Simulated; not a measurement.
MnSe: the effect of fixed moment

Crystal: MnSe.

```xyz
2
Lattice="0.0000 2.9100 2.9100 2.9100 0.0000 2.9100 2.9100 2.9100 0.0000" Properties=species:S:1:pos:R:3 pbc="T T T"
Se    4.3650    4.3650    4.3650
Mn    0.0000    0.0000    0.0000
```

Alike in all runs:

- Program: an electronic-structure code
- Task: single point
- Functional: PBEsol
- Potentials or basis: built-in PAW
- Cutoff: 420 eV (not typed: the program's choice for these potentials)
- k mesh: 7 × 7 × 7
- Occupations: fermi-dirac, width 0.05 eV

Q: One run gave: energy over the lowest run 1378.3 meV/atom; pressure 9.5 GPa. Which fixed moment did it use?
A. 8
B. 1
C. 4
D. 0
E. 6

A: E.

```csv
fixed moment,spin,starting moments,energy over the lowest run (meV/atom),pressure (GPa)
0,"collinear spin, program default start",-,834.4,-18.2
1,"collinear spin, ferromagnetic start","[0.0, 1.0] μB",780.9,-17.2
2,"collinear spin, ferromagnetic start","[0.0, 2.0] μB",614.5,-14.6
3,"collinear spin, ferromagnetic start","[0.0, 3.0] μB",367.5,-10.9
4,"collinear spin, ferromagnetic start","[0.0, 4.0] μB",113.6,-6.1
5,"collinear spin, ferromagnetic start","[0.0, 5.0] μB",0.0,0.8
6,"collinear spin, ferromagnetic start","[0.0, 6.0] μB",1378.3,9.5
8,"collinear spin, ferromagnetic start","[0.0, 8.0] μB",4715.5,26.5
```

Caveats: the total moment is fixed, so each spin has its own Fermi level; the PAW data sets come from PBE, with cores solved anew for the run's functional, which leaves a small shift of forces and pressure; the thresholds are loose for stress; a cell with one magnetic atom can't hold antiferromagnetic order, which such compounds often take (some runs).

Time and hardware: 8 timed runs behind this (PBEsol single point; inputs of 2 atoms) took 1.5 to 3.6 s of wall time each (median 2.9 s), on 2 threads of Arm Neoverse V2. Launch command: `dft run input.yaml --threads 2 --pin off --max-ram 5632MiB --backend cpu --events-out ev --progress --plain --runs-dir out`. The hosts were shared, and the program was a development build.
